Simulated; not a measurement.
**SCF log, Mn₂Au₅**

We look at Mn₂Au₅: a measured crystal structure (space group C2/m), with 7 atoms per cell. Sizeable forces remain on the atoms, so the positions aren't those of the computed minimum. Source: COD entry 2310085; the sample's temperature and pressure aren't taken into account, and it need not be the stable phase.

Computed with DFT, PBEsol, PAW, plane waves, scalar-relativistic (development build ahead of 0.2.0).

Input file:

```yaml
crystal:
  lattice:
    - [4.594, -1.977, 0.0]
    - [4.594, 1.977, 0.0]
    - [-0.85241, 0.0, 6.42268]
  atoms:
    - { symbol: Au, position: [0.35715, 0.35715, 0.0715] }
    - { symbol: Mn, position: [0.92855, 0.92855, 0.7857], spin: 4.5 }
    - { symbol: Au, position: [0.5, 0.5, 0.5] }
    - { symbol: Au, position: [0.64285, 0.64285, 0.9285] }
    - { symbol: Au, position: [0.2143, 0.2143, 0.6428] }
    - { symbol: Mn, position: [0.07145, 0.07145, 0.2143], spin: -4.5 }
    - { symbol: Au, position: [0.7857, 0.7857, 0.3572] }
  symmetry: { detect: false, time_reversal: true }
magnetization:
  spin_polarized: true
hamiltonian:
  xc: pbesol
  pseudopotentials: { kind: paw }
basis:
  ecutwfc: 420
kpoints:
  mp_grid: { grid: [6, 6, 4] }
scf:
  occupations: { method: fermi_dirac, width: 0.05 }
  lower_state_search: "off"
output:
  forces: true
  stress: true
```

Program output, abridged:

```
Pseudopotentials: kind: paw
Pseudopotential: Au, paw, valence charge 19, recommended cutoff 420 eV (normal), Au.paw
Pseudopotential: Mn, paw, valence charge 15, recommended cutoff 420 eV (normal), Mn.paw
Functional definition: PBEsol
Crystal: 7 atoms, lattice volume = 116.666 Å³
Basis set: ecut = 420 eV, 2295 PW (Γ), exchange–correlation on 72×72×90 points (8 copies of the dense FFT grid, shifted against one another)
Bands: 81, of which v1, the nominal top of the filled ones, is band 63 counted from 1 (62 counted from 0)
Symmetry: 1 space group operations
k-points: 76 of 144 (time reversal used)
Non-local potential: Au, projectors of the file, l = 0: 3, l = 1: 2, l = 2: 2, l = 3: 1
Non-local potential: Mn, projectors of the file, l = 0: 3, l = 1: 2, l = 2: 3, l = 3: 1
PAW frozen core: Au, regenerated for the run's functional, and the local potential with it (the file was generated under x = pbe(κ = 0.804, μ = 0.2195149727645171), c = pbe(β = 0.06672455060314922))
PAW frozen core: Mn, regenerated for the run's functional, and the local potential with it (the file was generated under x = pbe(κ = 0.804, μ = 0.2195149727645171), c = pbe(β = 0.06672455060314922))
Initial density: superposition of atomic densities (chi_scale 0.1, normalization cell, long waves kept (reshape's long-wave potential 0.05 eV rms))
Starting moments: Σ|m| = 9 μB on 2 of 7 sites
Initial wavefunctions: pseudopotential atomic-orbital guess
Functional: x = pbesol(κ = 0.804, μ = 0.12345679012345678), c = pbesol(β = 0.046)
SCF iter   1: F=—  HF=-72811.467600 eV  |F-HF|=—  |Δ(HF+E_count)|=         —  Δρ=3.29e-1 (↑3.29e-1 ↓3.29e-1)  dr2=5.40e2  dr2_m=3.43e1  M=0.000 μB ∫|m|=1.046 μB  β_m=0.30  ethr=3.10e-3  ⟨swp⟩=4.5  Hψ=38452  notcnv=0  defer=538
preconditioner: auto → Kerker (q_TF=auto, 2.760 Å⁻¹)  [metal: Δε(μ)=0.005 eV  Ē_g=9.223 eV  σ=0.050 eV  W_gap=0.02  n_scr=44 (ndim 8)  ℏωp=28.6 eV  f_vac=0.000  D(μ)=8.70/eV (n_scr^D=96)]
spin=Collinear: Kerker preconditioning applied to the charge; magnetization (m = ρ↑ − ρ↓) channel mixes plain (no charge-response kernel on spin).
SCF iter   2: F=—  HF=-72782.133700 eV  |F-HF|=—  |Δ(HF+E_count)|=    2.93e1  Δρ=1.34e-1 (↑1.34e-1 ↓1.34e-1)  dr2=4.81e1  dr2_m=3.49e0  M=0.000 μB ∫|m|=7.327 μB  β_m=0.30  ethr=3.10e-3  ⟨swp⟩=4.0  Hψ=29220  notcnv=0  defer=1212
SCF iter   3: F=—  HF=-72774.501015 eV  |F-HF|=—  |Δ(HF+E_count)|=    7.63e0  Δρ=4.25e-2 (↑4.25e-2 ↓4.25e-2)  dr2=5.30e0  dr2_m=1.17e-1  M=0.000 μB ∫|m|=8.356 μB  β_m=0.30  ethr=3.10e-3  ⟨swp⟩=3.8  Hψ=25952  notcnv=0  defer=1464
SCF iter   4: F=—  HF=-72773.637983 eV  |F-HF|=—  |Δ(HF+E_count)|=   8.63e-1  Δρ=2.13e-2 (↑2.13e-2 ↓2.13e-2)  dr2=3.45e0  dr2_m=1.88e-2  M=-0.000 μB ∫|m|=8.190 μB  β_m=0.30  ethr=3.10e-3  ⟨swp⟩=3.1  Hψ=22866  notcnv=0  defer=1442
SCF iter   5: F=—  HF=-72773.242966 eV  |F-HF|=—  |Δ(HF+E_count)|=   3.95e-1  Δρ=8.89e-3 (↑8.89e-3 ↓8.89e-3)  dr2=1.94e-1  dr2_m=4.61e-2  M=0.000 μB ∫|m|=8.522 μB  β_m=0.30  ethr=2.76e-3  ⟨swp⟩=2.6  Hψ=14324  notcnv=0  defer=1394
SCF iter   6: F=—  HF=-72773.239114 eV  |F-HF|=—  |Δ(HF+E_count)|=   3.85e-3  Δρ=6.45e-3 (↑6.45e-3 ↓6.45e-3)  dr2=4.73e-2  dr2_m=3.61e-2  M=-0.000 μB ∫|m|=8.570 μB  β_m=0.30  ethr=1.55e-4  ⟨swp⟩=2.6  Hψ=24440  notcnv=0  defer=1279
Mixer restart at iter 6: flushing history
spin-set hold released at iteration 6 (the charge has settled, or the pull on large starting moments outlasts its swing): the magnetisation degrees of freedom join the quasi-Newton model from the next iteration; the mixer history was flushed
[... 2 iterations left out ...]
SCF iter   9: F=—  HF=-72773.241832 eV  |F-HF|=—  |Δ(HF+E_count)|=   1.80e-3  Δρ=5.15e-4 (↑5.14e-4 ↓5.15e-4)  dr2=2.39e-3  dr2_m=6.39e-5  M=0.000 μB ∫|m|=8.615 μB  β_m=0.68  ethr=9.63e-6  ⟨swp⟩=2.0  Hψ=18700  notcnv=0  defer=1279
SCF iter  10: F=—  HF=-72773.241523 eV  |F-HF|=—  |Δ(HF+E_count)|=   3.09e-4  Δρ=1.28e-4 (↑1.28e-4 ↓1.27e-4)  dr2=2.30e-4  dr2_m=1.00e-6  M=-0.000 μB ∫|m|=8.625 μB  β_m=0.84  ethr=1.91e-6  ⟨swp⟩=1.8  Hψ=11561  notcnv=0  defer=1279
SCF iter  11: F=—  HF=-72773.241467 eV  |F-HF|=—  |Δ(HF+E_count)|=   5.58e-5  Δρ=7.98e-5 (↑7.98e-5 ↓7.55e-5)  dr2=3.33e-5  dr2_m=4.56e-7  M=0.000 μB ∫|m|=8.627 μB  β_m=0.92  ethr=1.84e-7  ⟨swp⟩=2.1  Hψ=14702  notcnv=0  defer=1279
SCF iter  12: F=—  HF=-72773.241457 eV  |F-HF|=—  |Δ(HF+E_count)|=   1.06e-5  Δρ=4.87e-5 (↑3.45e-5 ↓4.87e-5)  dr2=9.32e-6  dr2_m=9.66e-8  M=-0.000 μB ∫|m|=8.626 μB  β_m=0.75  ethr=2.67e-8  ⟨swp⟩=2.1  Hψ=16132  notcnv=0  defer=1279
SCF iter  13: F=—  HF=-72773.241456 eV  |F-HF|=—  |Δ(HF+E_count)|=   8.42e-7  Δρ=2.37e-5 (↑2.37e-5 ↓1.60e-5)  dr2=2.02e-6  dr2_m=3.63e-8  M=0.000 μB ∫|m|=8.626 μB  β_m=0.76  ethr=7.45e-9  ⟨swp⟩=2.0  Hψ=15644  notcnv=0  defer=1279
SCF iter  14: F=—  HF=-72773.241456 eV  |F-HF|=—  |Δ(HF+E_count)|=   1.37e-7  Δρ=6.42e-6 (↑6.42e-6 ↓5.06e-6)  dr2=1.54e-7  dr2_m=4.48e-9  M=0.000 μB ∫|m|=8.626 μB  β_m=0.84  ethr=1.61e-9  ⟨swp⟩=1.6  Hψ=11733  notcnv=0  defer=1279
SCF iter  15: F=-72773.241456 eV  HF=-72773.241456 eV  |F-HF|=6.74e-9  |Δ(HF+E_count)|=   2.05e-8  Δρ=1.24e-6 (↑1.24e-6 ↓1.17e-6)  dr2=9.31e-9  dr2_m=7.32e-11  M=0.000 μB ∫|m|=8.626 μB  ethr=8.00e-11  ⟨swp⟩=3.6  Hψ=32168  notcnv=0
SCF 1 converged in 15 iterations: F = -72773.241456 eV  dr2 = 9.31e-9
  greatest PAW one-centre occupation: 1.002 electrons in one spin orbital (limit 2), on the Mn atom at site 1 (counted from 0), in its partial waves of l = 1
SCF converged after 15 iterations
Magnetization: 0.0000 μB (62.5000 up, 62.5000 down)
Absolute magnetization: 8.6473 μB (∫|ρ↑−ρ↓|, with the PAW one-centre terms)
Spin contamination: 4.4470 ħ² per cell (⟨S²⟩ above its minimum at these occupations)
Per-site moments (μB) at R_I (Å): [(-0.0090, 1.1729), (3.9778, 1.1729), (1.1173e-8, 1.1729), (0.0090, 1.1729), (0.0303, 1.1727), (-3.9778, 1.1729), (-0.0303, 1.1727)]
Free energy (F): -72773.241456 eV
Harris-Foulkes:  -72773.241456 eV  (|F-HF|=6.74e-9)
Internal energy: -72773.217949 eV  (E = F + TS)
E sigma→0 (E₀):  -72773.229702 eV
Entropy (-TS):   -0.023507 eV (-3.358 meV/atom)
Fermi energy:    18.841495 eV
--- Per-component energies (eV) ---
  E_band       = -1604.229007
  E_kinetic    = 3620.472823
  E_local      = -12548.466582  (includes V_loc(G=0)·N_el)
  E_nonlocal   = 883.386203
  E_hartree    = 5261.569992
  E_xc         = -1355.655990
  E_vxc        = -1659.210991  (∫ρ·V_xc dr)
  E_paw        = -50375.726992  (= ΣΔE_a)
  E_vpaw       = -2423.557843  (= ΣTr[D̂ρ^β])
  E_aug_tail   = 0.007084  (compensation charges beyond the density's cutoff)
  E_ewald      = -18260.691182
  E_core_change = 1.886696  (= ΣΔE_core)
  E_smearing   = -0.023507  (= −TS)
  E_closure    = -0.000000  (closes the sum)
  Σ components = -72773.241456   (vs F -72773.241456, Δ=0.00e0)
--- Forces (eV/Å), atoms counted from 1 ---
  atom   1  Au     0.51614888    -0.00000000    -0.05371653
  atom   2  Mn    -0.04581098     0.00000003     0.09574450
  atom   3  Au     0.00000183    -0.00000001    -0.00000265
  atom   4  Au    -0.51615001     0.00000001     0.05372062
  atom   5  Au     0.08540605     0.00000001     0.04224757
  atom   6  Mn     0.04581360     0.00000002    -0.09573920
  atom   7  Au    -0.08540742    -0.00000001    -0.04224979
  max |Σ_I F_I| component: 4.53e-6 eV/Å
--- Stress (GPa, compression-positive) ---
       -4.822557      -0.000000      -0.187713
       -0.000000      -4.435448       0.000000
       -0.187713       0.000000      -4.436704
  P = ⅓ Tr σ = -4.5649 GPa (-45.649 kbar)
```

Among 12 converged runs of this cell from various starts and settings, this end is the lowest found.

The mesh is too coarse to rank close states of a metal with certainty: differences of some tens of meV/atom may change, at times in sign.

The run took 75 s on 2 threads of x86-64 server CPU, with other jobs on the host, peak memory 1.2 GiB.
